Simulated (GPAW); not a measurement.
# Sb (Pm-3m) in GPAW: settings compared, part 2 of 2

GPAW 26.7.0. The steps go on from the part before.

### 5 Relaxation of cell and atoms, PBEsol (volume scaled by 0.96)

The input, run.py:

```python
from ase.filters import FrechetCellFilter
from ase.io import read, write
from ase.optimize import LBFGS
from gpaw import GPAW, PW, setup_paths

setup_paths.insert(0, '.')

atoms = read('POSCAR')

calc = GPAW(mode=PW(600),
            xc='PBEsol',
            kpts={'size': (9, 9, 9), 'gamma': True},
            occupations={'name': 'fermi-dirac', 'width': 0.05},
            nbands=15,
            convergence={'density': 1e-05, 'forces': 0.0001},
            maxiter=150,
            txt='gpaw.txt')
atoms.calc = calc
opt = LBFGS(FrechetCellFilter(atoms), trajectory='relax.traj', logfile='-')
done = opt.run(fmax=0.05, steps=60)
calc.write('gs.gpw')
write('result.traj', atoms)
print('Converged:', done)
print('Cell:', atoms.cell.cellpar().round(4))
print('Volume:', round(atoms.get_volume(), 4))
print(atoms.get_scaled_positions().round(5))
```

The input, POSCAR:

```
Sb
1.0
    3.1172920600      0.0000000000      0.0000000000
    0.0000000000      3.1172920600      0.0000000000
    0.0000000000      0.0000000000      3.1172920600
Sb
1
Direct
    0.0000000000      0.0000000000      0.0000000000
```

Potentials or basis: PAW data sets generated in the run's folder for this functional, pw.

Started as:

```sh
$ gpaw-setup -f PBEsol Sb
$ OMP_NUM_THREADS=1 python run.py
```

gpaw.txt:

```text
__  _  _
 | _ |_)|_||  |
 |__||  | ||/\| - 26.7.0

Input parameters:
  mode=PW(ecut=600.0),
  convergence={'density': 1e-05, 'forces': 0.0001},
  kpts=MonkhorstPack(size=(9, 9, 9), gamma=True),
  maxiter=150,
  nbands=15,
  occupations=Occupations(name='fermi-dirac', width=0.05),
  xc=XC(name='PBEsol')

Diagonalizing LCAO Hamiltonian
Converting LCAO to pw mode
   .-------.
  /|       |
 * |       |
 | |       |
 | .-------.
 |/       /
 Sb------*

Atoms  # Å, Bohr magnetons
|   | symbol |        x |        y |        z |    initial magnetic moments |
|---|--------|----------|----------|----------|-----------------------------|
| 0 |     Sb | 0.000000 | 0.000000 | 0.000000 | ( 0.0000,  0.0000,  0.0000) |

Unit cell  # Å
| periodic |        x |        y |        z |  lengths |    angles |
|----------|----------|----------|----------|----------|-----------|
|      yes | 3.117292 | 0.000000 | 0.000000 | 3.117292 | 90.000000 |
|      yes | 0.000000 | 3.117292 | 0.000000 | 3.117292 | 90.000000 |
|      yes | 0.000000 | 0.000000 | 3.117292 | 3.117292 | 90.000000 |

Number of symmetries: 48
Symmetry operations  # r_c * U_cc + t_c -> r_c
|    | kind |            matrix            |
|----|------|------------------------------|
|  0 |  E   |  1, 0, 0,  0, 1, 0,  0, 0, 1 |
|  1 |  σ   |  1, 0, 0,  0, 1, 0,  0, 0,-1 |
|  2 |  σ   |  1, 0, 0,  0, 0, 1,  0, 1, 0 |
|  3 |  C4  |  1, 0, 0,  0, 0, 1,  0,-1, 0 |
|  4 |  C4  |  1, 0, 0,  0, 0,-1,  0, 1, 0 |
|  5 |  σ   |  1, 0, 0,  0, 0,-1,  0,-1, 0 |
|  6 |  σ   |  1, 0, 0,  0,-1, 0,  0, 0, 1 |
|  7 |  C2  |  1, 0, 0,  0,-1, 0,  0, 0,-1 |
|  8 |  σ   |  0, 1, 0,  1, 0, 0,  0, 0, 1 |
|  9 |  C2  |  0, 1, 0,  1, 0, 0,  0, 0,-1 |
| 10 |  C3  |  0, 1, 0,  0, 0, 1,  1, 0, 0 |
| 11 |  S6  |  0, 1, 0,  0, 0, 1, -1, 0, 0 |
| 12 |  S6  |  0, 1, 0,  0, 0,-1,  1, 0, 0 |
| 13 |  C3  |  0, 1, 0,  0, 0,-1, -1, 0, 0 |
| 14 |  C4  |  0, 1, 0, -1, 0, 0,  0, 0, 1 |
| 15 |  S4  |  0, 1, 0, -1, 0, 0,  0, 0,-1 |
| 16 |  C3  |  0, 0, 1,  1, 0, 0,  0, 1, 0 |
| 17 |  S6  |  0, 0, 1,  1, 0, 0,  0,-1, 0 |
| 18 |  σ   |  0, 0, 1,  0, 1, 0,  1, 0, 0 |
| 19 |  C4  |  0, 0, 1,  0, 1, 0, -1, 0, 0 |
| 20 |  C2  |  0, 0, 1,  0,-1, 0,  1, 0, 0 |
| 21 |  S4  |  0, 0, 1,  0,-1, 0, -1, 0, 0 |
[... 189 lines left out ...]
Stress tensor  # eV/Ang^3
|        x |        y |        z |
|----------|----------|----------|
| 0.021729 | 0.000000 | 0.000000 |
| 0.000000 | 0.021729 | 0.000000 |
| 0.000000 | 0.000000 | 0.021729 |

Forces  # eV/Ang
|        x |        y |        z |
|----------|----------|----------|
| -0.00000 | -0.00000 | -0.00000 |  # Sb   0

Interpolating wave functions to new cell

       Sb

Atoms  # Å, Bohr magnetons
|   | symbol |         x |         y |         z |    initial magnetic moments |
|---|--------|-----------|-----------|-----------|-----------------------------|
| 0 |     Sb | -0.000000 | -0.000000 | -0.000000 | ( 0.0000,  0.0000,  0.0000) |

Unit cell  # Å
| periodic |         x |         y |        z |  lengths |    angles |
|----------|-----------|-----------|----------|----------|-----------|
|      yes |  3.088117 | -0.000000 | 0.000000 | 3.088117 | 90.000000 |
|      yes | -0.000000 |  3.088117 | 0.000000 | 3.088117 | 90.000000 |
|      yes |  0.000000 |  0.000000 | 3.088117 | 3.088117 | 90.000000 |

Number of symmetries: 48
Symmetry operations  # r_c * U_cc + t_c -> r_c
|    | kind |            matrix            |
|----|------|------------------------------|
|  0 |  E   |  1, 0, 0,  0, 1, 0,  0, 0, 1 |
|  1 |  σ   |  1, 0, 0,  0, 1, 0,  0, 0,-1 |
|  2 |  σ   |  1, 0, 0,  0, 0, 1,  0, 1, 0 |
|  3 |  C4  |  1, 0, 0,  0, 0, 1,  0,-1, 0 |
|  4 |  C4  |  1, 0, 0,  0, 0,-1,  0, 1, 0 |
|  5 |  σ   |  1, 0, 0,  0, 0,-1,  0,-1, 0 |
|  6 |  σ   |  1, 0, 0,  0,-1, 0,  0, 0, 1 |
|  7 |  C2  |  1, 0, 0,  0,-1, 0,  0, 0,-1 |
|  8 |  σ   |  0, 1, 0,  1, 0, 0,  0, 0, 1 |
|  9 |  C2  |  0, 1, 0,  1, 0, 0,  0, 0,-1 |
| 10 |  C3  |  0, 1, 0,  0, 0, 1,  1, 0, 0 |
| 11 |  S6  |  0, 1, 0,  0, 0, 1, -1, 0, 0 |
| 12 |  S6  |  0, 1, 0,  0, 0,-1,  1, 0, 0 |
| 13 |  C3  |  0, 1, 0,  0, 0,-1, -1, 0, 0 |
| 14 |  C4  |  0, 1, 0, -1, 0, 0,  0, 0, 1 |
| 15 |  S4  |  0, 1, 0, -1, 0, 0,  0, 0,-1 |
| 16 |  C3  |  0, 0, 1,  1, 0, 0,  0, 1, 0 |
| 17 |  S6  |  0, 0, 1,  1, 0, 0,  0,-1, 0 |
| 18 |  σ   |  0, 0, 1,  0, 1, 0,  1, 0, 0 |
| 19 |  C4  |  0, 0, 1,  0, 1, 0, -1, 0, 0 |
| 20 |  C2  |  0, 0, 1,  0,-1, 0,  1, 0, 0 |
| 21 |  S4  |  0, 0, 1,  0,-1, 0, -1, 0, 0 |
[... 186 lines left out ...]
No gap
No difference between direct/indirect transitions

Stress tensor  # eV/Ang^3
|        x |        y |        z |
|----------|----------|----------|
| 0.013410 | 0.000000 | 0.000000 |
| 0.000000 | 0.013410 | 0.000000 |
| 0.000000 | 0.000000 | 0.013410 |

Forces  # eV/Ang
|       x |       y |       z |
|---------|---------|---------|
| 0.00000 | 0.00000 | 0.00000 |  # Sb   0

Interpolating wave functions to new cell

       Sb

Atoms  # Å, Bohr magnetons
|   | symbol |         x |         y |         z |    initial magnetic moments |
|---|--------|-----------|-----------|-----------|-----------------------------|
| 0 |     Sb | -0.000000 | -0.000000 | -0.000000 | ( 0.0000,  0.0000,  0.0000) |

Unit cell  # Å
| periodic |         x |         y |        z |  lengths |    angles |
|----------|-----------|-----------|----------|----------|-----------|
|      yes |  3.044870 | -0.000000 | 0.000000 | 3.044870 | 90.000000 |
|      yes | -0.000000 |  3.044870 | 0.000000 | 3.044870 | 90.000000 |
|      yes |  0.000000 |  0.000000 | 3.044870 | 3.044870 | 90.000000 |

Number of symmetries: 48
Symmetry operations  # r_c * U_cc + t_c -> r_c
|    | kind |            matrix            |
|----|------|------------------------------|
|  0 |  E   |  1, 0, 0,  0, 1, 0,  0, 0, 1 |
|  1 |  σ   |  1, 0, 0,  0, 1, 0,  0, 0,-1 |
|  2 |  σ   |  1, 0, 0,  0, 0, 1,  0, 1, 0 |
|  3 |  C4  |  1, 0, 0,  0, 0, 1,  0,-1, 0 |
|  4 |  C4  |  1, 0, 0,  0, 0,-1,  0, 1, 0 |
|  5 |  σ   |  1, 0, 0,  0, 0,-1,  0,-1, 0 |
|  6 |  σ   |  1, 0, 0,  0,-1, 0,  0, 0, 1 |
|  7 |  C2  |  1, 0, 0,  0,-1, 0,  0, 0,-1 |
|  8 |  σ   |  0, 1, 0,  1, 0, 0,  0, 0, 1 |
|  9 |  C2  |  0, 1, 0,  1, 0, 0,  0, 0,-1 |
| 10 |  C3  |  0, 1, 0,  0, 0, 1,  1, 0, 0 |
| 11 |  S6  |  0, 1, 0,  0, 0, 1, -1, 0, 0 |
| 12 |  S6  |  0, 1, 0,  0, 0,-1,  1, 0, 0 |
| 13 |  C3  |  0, 1, 0,  0, 0,-1, -1, 0, 0 |
| 14 |  C4  |  0, 1, 0, -1, 0, 0,  0, 0, 1 |
| 15 |  S4  |  0, 1, 0, -1, 0, 0,  0, 0,-1 |
| 16 |  C3  |  0, 0, 1,  1, 0, 0,  0, 1, 0 |
| 17 |  S6  |  0, 0, 1,  1, 0, 0,  0,-1, 0 |
| 18 |  σ   |  0, 0, 1,  0, 1, 0,  1, 0, 0 |
| 19 |  C4  |  0, 0, 1,  0, 1, 0, -1, 0, 0 |
| 20 |  C2  |  0, 0, 1,  0,-1, 0,  1, 0, 0 |
| 21 |  S4  |  0, 0, 1,  0,-1, 0, -1, 0, 0 |
[... 167 lines left out ...]
Eigenvalues  # (at kpt = [0.000, 0.000, 0.000])
| band index |      eig [eV] | occ [0-2] |
|------------|---------------|-----------|
|          0 |       -21.906 |     2.000 |
|          1 |       -21.906 |     2.000 |
|          2 |       -21.694 |     2.000 |
|          3 |       -21.694 |     2.000 |
|          4 |       -21.694 |     2.000 |
|          5 |        -5.511 |     2.000 |
|          6 |        10.700 |     0.000 |
|          7 |        10.700 |     0.000 |
|          8 |        10.700 |     0.000 |
|          9 |        14.527 |     0.000 |
|         10 |        14.527 |     0.000 |
|         11 |        15.796 |     0.000 |
|         12 |        27.070 |     0.000 |
|         13 |        27.070 |     0.000 |
|         14 |        27.070 |     0.000 |

No gap
No difference between direct/indirect transitions

Stress tensor  # eV/Ang^3
|         x |         y |         z |
|-----------|-----------|-----------|
| -0.001441 | -0.000000 |  0.000000 |
| -0.000000 | -0.001441 |  0.000000 |
|  0.000000 |  0.000000 | -0.001441 |

Forces  # eV/Ang
|        x |        y |       z |
|----------|----------|---------|
| -0.00000 | -0.00000 | 0.00000 |  # Sb   0

# Writing to gs.gpw (mode='')
```

Hardware: 1 thread of Arm Neoverse V1, shared host.

What came out:

```
Free energy                            : -4.8164 eV
Relaxed volume                         : 28.23 Å³/atom
Relaxed cell                           : a = 3.045 Å, b = 3.045 Å, c = 3.045 Å, α = 90.00°, β = 90.00°, γ = 90.00°
Space group after relaxing (to 0.05 Å) : Pm-3m (No. 221)
Energy gained by relaxing              : 22.6 meV/atom
Ionic steps                            : 3
Pressure after relaxing                : 0.2 GPa
Band gap on the k mesh                 : none (metal or under the smearing width)
```

The path:
```csv
step,energy change (eV),largest force (eV/Å),pressure (GPa),volume (Å³)
1,0.0000,0.0000,-3.48,30.29
2,-0.0147,0.0000,-2.15,29.45
3,-0.0226,0.0000,0.23,28.23
```

Final structure:
```xyz
1
Lattice="3.0449 0.0000 0.0000 0.0000 3.0449 0.0000 0.0000 0.0000 3.0449" Properties=species:S:1:pos:R:3 pbc="T T T"
Sb    0.0000    0.0000    0.0000
```

Levels at points of the mesh, in eV from the Fermi level:
```
           k point  band 4  band 5  band 6  band 7  band 8  band 9  band 10  band 11
(0.00, 0.00, 0.00)  -29.15  -29.15  -12.97    3.24    3.24    3.24     7.07     7.07
```

Caveat: the real-space grid changes only in steps as the cell moves.

### 6 The runs side by side

| task | level | potentials or basis | cell | k mesh | smearing | optimizer | fmax | max steps | convergence | gap on the mesh (eV) | pressure (GPa) |
| --- | --- | --- | --- | --- | --- | --- | --- | --- | --- | --- | --- |
| single point | LDA | the program's PAW data sets (release 1.2.1) made for this functional, pw | as given | 8 × 8 × 8 | gaussian 0.1 eV | - | - | - | - | none | -6.0 |
| single point | PBE | GPAW PAW data sets (gpaw-data 1.2.1), pw | as given | 8 × 8 × 8 | gaussian 0.05 eV | - | - | - | - | none | -2.5 |
| single point | PBE | GPAW PAW data sets (gpaw-data 1.2.1), pw | as given | 8 × 8 × 8 | gaussian 0.1 eV | - | - | - | - | none | -2.5 |
| relaxation of cell and atoms | PBEsol | PAW data sets generated in the run's folder for this functional, pw | relaxed from: volume scaled by 0.96 | 9 × 9 × 9 | fermi-dirac 0.05 eV | LBFGS | 0.05 eV/Å | 60 | density=1e-05 forces=0.0001 | none | 0.2 |

Alike in all rows: no spin polarisation; cutoff (eV) 600.

Caveats: the real-space grid changes only in steps as the cell moves (some runs).

Absolute energies hang on the potentials; compare differences alone.
